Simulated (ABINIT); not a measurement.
The system is WC.

```xyz
2
Lattice="0.0000 2.1927 2.1927 2.1927 0.0000 2.1927 2.1927 2.1927 0.0000" Properties=species:S:1:pos:R:3 pbc="T T T"
W     0.0000    0.0000    0.0000
C     2.1927    2.1927    2.1927
```

Measurements of this composition are mostly on another form, of space group No. 187.

| Property | Result |
| --- | --- |
| Program | ABINIT 10.8.3 (patched build) |
| Task | single point |
| Functional | PBE |
| Potentials or basis | JTH PAW PBE v2.0 |
| Cutoff | 517 eV |
| k mesh | 10 × 10 × 10 |
| Occupations | fermi-dirac, width 0.05 eV |
| Spin | no spin polarisation |

On this cell: pressure -0.9 GPa; largest force zero by symmetry; band gap on the k mesh none (metal or under the smearing width).

The same run follows on a disturbed copy (atoms moved at random, drawn with an rms of 0.05 Å):

```
W C
1.0
     0.00000    2.19268    2.19268
     2.19268    0.00000    2.19268
     2.19268    2.19268    0.00000
W C
1 1
Direct
  0.98258 0.99518 0.00280
  0.51745 0.50594 0.48678
```

Task: What does the disturbed cell give?

Result: The energy (extrapolated to zero smearing) moves by +20.1 meV/atom; pressure 1.0 GPa; largest force 0.743 eV/Å; band gap on the k mesh none (metal or under the smearing width).

Forces in eV/Å, atoms in the order of the input:
```
W   -0.083  0.292  0.678
C    0.083 -0.292 -0.678
```

Stress tensor (GPa, compression positive):
```
-1.03 -0.02  0.01
-0.02 -0.18 -0.03
 0.01 -0.03  4.27
```

Of two timed runs behind this (PBE single point; inputs of 2 atoms), the shorter took 18 s of wall time and the longer 1.9 min, on one thread of Arm Neoverse V2. Launch command: `abinit run.abi > log 2>&1`. The hosts were shared with other jobs, which can slow a run.
